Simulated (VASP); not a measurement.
Sr3SnO: relaxation of cell and atoms with revPBE

The system is Sr3SnO.

```
CELL_PARAMETERS angstrom
5.12000 0.00000 0.00000
0.00000 5.12000 0.00000
0.00000 0.00000 5.12000
ATOMIC_POSITIONS crystal
Sn 0.00000 0.00000 0.00000
Sr 0.50000 0.50000 0.00000
Sr 0.50000 0.00000 0.50000
Sr 0.00000 0.50000 0.50000
O 0.50000 0.50000 0.50000
```

| Property | Result |
| --- | --- |
| Program | VASP 6.6.1 |
| Task | relaxation of cell and atoms |
| Functional | revPBE |
| Potentials or basis | VASP PAW PBE potentials, release 64 (Sn_d, Sr_sv, O) |
| Cutoff | 600 eV |
| k mesh | 5 × 5 × 5 |
| Occupations | fermi-dirac, width 0.05 eV |
| Spin | no spin polarisation |
| Further INCAR settings | ALGO = Normal; EDIFF = 1e-06; IBRION = 2; EDIFFG = -0.02; NSW = 40; ISIF = 3 |

| Property | Result |
| --- | --- |
| Relaxed volume | 28.62 Å³/atom |
| Relaxed cell | a = 5.231 Å, b = 5.231 Å, c = 5.231 Å, α = 90.00°, β = 90.00°, γ = 90.00° |
| Space group after relaxing (to 0.05 Å) | Pm-3m (No. 221) |
| Energy gained by relaxing | 15.7 meV/atom |
| Ionic steps | 3 |
| Pressure after relaxing | 0.0 GPa |
| Band gap on the k mesh | none (metal or under the smearing width) |

Step by step:
| step | energy change (eV) | largest force (eV/Å) | pressure (GPa) | volume (Å³) |
| --- | --- | --- | --- | --- |
| 1 | 0.0000 | 0.0000 | 2.98 | 134.22 |
| 2 | -0.0773 | 0.0000 | -0.29 | 144.16 |
| 3 | -0.0783 | 0.0000 | 0.00 | 143.10 |

Final structure:
```
Sn Sr O
1.0
     5.23055    0.00000    0.00000
     0.00000    5.23055    0.00000
     0.00000    0.00000    5.23055
Sn Sr O
1 3 1
Cartesian
  0.0000 0.0000 0.0000
  2.6153 2.6153 0.0000
  2.6153 0.0000 2.6153
  0.0000 2.6153 2.6153
  2.6153 2.6153 2.6153
```

Levels at points of the mesh, in eV from the Fermi level:
```tsv
k point	band 22	band 23	band 24	band 25	band 26	band 27	band 28	band 29
(0.00, 0.00, 0.00)	-3.43	-0.10	-0.10	0.02	0.02	0.02	0.70	0.70
```

Wall time 78 s on 1 thread of AMD EPYC 9R45 96-Core Processor (Zen 5) (shared host), peak memory 0.26 GiB.

Caveat: the PAW data sets were made with another functional, which shifts forces and pressure a little. revPBE gives volumes clearly too large for solids.
